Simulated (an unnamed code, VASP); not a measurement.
MgSi: VASP beside the unnamed code

```xyz
2
Lattice="2.9084 0.0000 0.0000 0.0000 2.9084 0.0000 0.0000 0.0000 4.1034" Properties=species:S:1:pos:R:3 pbc="T T T"
Mg    0.1000    0.0000    0.0000
Si    1.4542    1.4542    2.0517
```

The cell comes from a database or a generator and needn't be the stable form of this composition.

Alike in both runs: task single point; functional r2SCAN; k mesh 9 × 9 × 7; occupations fermi-dirac, width 0.1 eV; no spin polarisation.

```csv
,VASP,unnamed code
version,VASP 6.6.1,unnamed code
potentials or method,"VASP PAW PBE potentials, release 64 (Mg, Si)","plane waves, PAW"
plane-wave cutoff (eV),520,500
valence electrons in the cell,6,14
```

VASP gave:

| Property | Result |
| --- | --- |
| rms of the force components (eV/Å) | 0.100 |

Question: Which values does the unnamed code return?

Answer: rms of the force components (eV/Å): 0.101.

Atom by atom the forces differ by 0.001 eV/Å (rms over components). With one functional, cell and mesh, what is left measures potentials, basis and numerics. The two sets of potentials don't hold the same shells in valence.

Caveats: the PAW data sets were made with another functional, which shifts forces and pressure a little (VASP).

How long it took:

|  | VASP | unnamed code |
| --- | --- | --- |
| wall time | not given | 8.1 s |
| run on | 1 core | 1 thread |
| processor | Intel Xeon Platinum 8488C (Sapphire Rapids) | Arm Neoverse V1 |
| launch command | `mpirun -np 1 vasp_std > vasp.out` | not recorded |

Each run was timed once on a shared host, so it is rough. A time includes anything else that the run computed. The unnamed code was a development build. These times show the scale of the cost.
